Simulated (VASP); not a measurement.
# What a higher cutoff ENCUT (eV) costs: change of the density on joining parts

VASP 6.6.1. In each row only this setting changes. Both runs of a row used the same kind of processor and as many cores (2 or 4) on a shared host; rows can differ in both.

| Material | Functional | Atoms | Cutoff ENCUT (eV), loosest | Time (s) | Cutoff ENCUT (eV), tightest | Time (s) | Ratio |
|---|---|---|---|---|---|---|---|
| AlN (P6_3mc) | PBEsol | 4 | 300 | 5.8 | 700 | 20 | 3.5 |
| SnSe₂ (P-3m1) | PBEsol | 3 | 300 | 7.4 | 700 | 22 | 2.9 |
| PtSe₂ (P-3m1) | PBEsol | 3 | 300 | 9.4 | 700 | 23 | 2.5 |
| ZnS (F-43m) | PBE | 2 | 300 | 8.6 | 700 | 25 | 2.9 |
| CdTe (F-43m) | PBEsol | 2 | 300 | 11 | 700 | 26 | 2.4 |
| GaAs (F-43m) | PBE | 2 | 250 | 11 | 750 | 31 | 2.8 |
| TiS₂ (P-3m1) | PBE | 3 | 300 | 15 | 700 | 44 | 3.0 |
| InSe (C2/m) | PBEsol | 4 | 300 | 34 | 700 | 134 | 4.0 |
| Bi₂Te₃ (R-3m) | PBE | 5 | 300 | 217 | 700 | 1311 | 6.1 |

The tightest run takes 2.4 to 6.1 times as long as the loosest, 2.9 times in the median. These times include fixed costs, such as the start and steps that the setting doesn't touch.

Hardware for the timed runs behind this: 2 to 4 MPI ranks of various Intel Xeon processors. The machines were shared with other jobs.
